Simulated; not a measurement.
# GaAsO₄, one structure, two calculations

Cell: a measured structure from the Crystallography Open Database (COD) whose atoms were relaxed with PBE, the cell held.

```cif
data_GaAsO4
_symmetry_space_group_name_H-M 'P3_121'
_symmetry_Int_Tables_number 152
_cell_length_a 5.0250
_cell_length_b 5.0250
_cell_length_c 11.4080
_cell_angle_alpha 90.000
_cell_angle_beta 90.000
_cell_angle_gamma 120.000
loop_
_atom_site_label
_atom_site_type_symbol
_atom_site_symmetry_multiplicity
_atom_site_Wyckoff_symbol
_atom_site_fract_x
_atom_site_fract_y
_atom_site_fract_z
Ga Ga 3 a 0.4483 0.0000 0.3333
As As 3 b 0.4476 0.0000 0.8333
O7 O 6 c 0.3933 0.3204 0.3809
O13 O 6 c 0.3934 0.2980 0.8700
```

One atom of each set is listed.

First run. Level of theory: DFT, PBE, plane waves and PAW, scalar-relativistic, 420 eV cutoff, Γ-centred 5×5×2 k-points, Fermi–Dirac smearing 0.02 eV.

| site | V_zz (10²¹ V/m²) | η |
| --- | --- | --- |
| Ga | -1.74 | 0.76 |
| As | -0.69 | 0.53 |
| O7 | 13.90 | 0.57 |
| O13 | 14.03 | 0.49 |

Second run. The same atoms and settings, except that the functional is r2SCAN and the cutoff is 500 eV.

Question: What does the second run give?

Answer: 

```
site   V_zz     η  change of V_zz
  Ga  -1.77  0.71           -0.03
  As  -0.83  0.41           -0.14
  O7  14.08  0.55           +0.18
 O13  14.18  0.47           +0.15
```

The largest change of V_zz is on O7, from 13.90 to 14.08. In per cent, |V_zz| changes by +2 on Ga, +20 on As, +1 on O (all sites that start above 0.5).

For the second run: At this cell the principal stresses reach 5 GPa in size with r2SCAN, which can matter for small gradients. The largest force is 0.6 eV/Å, so the atoms aren't at the calculated equilibrium and relaxing them would move these values.

Time and hardware: of two timed runs behind this (inputs of 18 atoms), the shorter took 68 s of wall time and the longer 92 s, on one thread of Intel Xeon Platinum 8488C (Sapphire Rapids). Launch command: `dft run input.yaml --threads 1 --pin off --max-ram 2560MiB --backend cpu --events-out ev --progress --plain --runs-dir out`. The hosts were shared with other jobs. The program was a development build.
